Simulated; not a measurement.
A run of the program:

Contents of input.yaml:

```yaml
crystal:
  lattice:
    - [4.32562222, 0.0, 0.0]
    - [0.0, 4.32562222, 0.0]
    - [0.0, 0.0, 4.32562222]
  atoms:
    - { symbol: Cs, position: [0.0, 0.0, 0.0] }
    - { symbol: Br, position: [0.5, 0.5, 0.5] }
kpoints:
  mp_grid: { grid: [6, 6, 6] }
scf:
  occupations: { method: fermi_dirac, width: 0.05 }
hamiltonian:
  xc: pbesol
  pseudopotentials: { kind: all_electron, lapw: { basis_error: 0.001 } }
output:
  forces: true
  stress: true
relax:
  f_tol: 0.005
  max_steps: 60
  cell: { p_target: 10 }
```

Potentials or basis: all-electron LAPW, scalar-relativistic.

Command:

```bash
$ dft run input.yaml --threads 1 --pin off --max-ram 3072MiB --backend cpu --events-out ev --progress --plain --runs-dir out
```

Hardware: 1 thread of Arm Neoverse V1 (shared host).

Task: How long does it take, and how much memory?

Result: It took 21 s on 1 thread of Arm Neoverse V1, with other jobs on the host, peak memory 0.25 GiB. Counts: scf iterations 35, plane waves 203, k points 20, bands 29, ion steps 7.
